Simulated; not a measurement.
## PdRh: the effect of functional

The system is PdRh.

```
Pd Rh
1.0
     1.37921    0.79629    4.49525
    -1.37921    0.79629    4.49525
     0.00000   -1.59258    4.49525
Pd Rh
1 1
Direct
  0.00000 0.00000 0.00000
  0.50000 0.50000 0.50000
```

The cell comes from a database or a generator and needn't be the stable form of this composition.

Alike in all runs:

* Program: an electronic-structure code
* Task: band structure
* Potentials or basis: all-electron LAPW, scalar-relativistic
* Cutoff: 265 eV (chosen from the basis error)
* Basis error allowed: 0.001 eV/atom
* k mesh: 11 × 11 × 11
* Occupations: fermi-dirac, width 0.05 eV
* Spin: no spin polarisation

```csv
functional,pressure (GPa)
PBEsol,-11.7
LDA,?
r2SCAN,-7.3
```

What does the run with functional LDA give?

Pressure -17.3 GPa.

Cost: 3 timed runs behind this (inputs of 2 atoms) needed 67 to 88 s of wall time each, on one thread of Arm Neoverse V1. The hosts were shared, so the times are rough. The program was a development build.
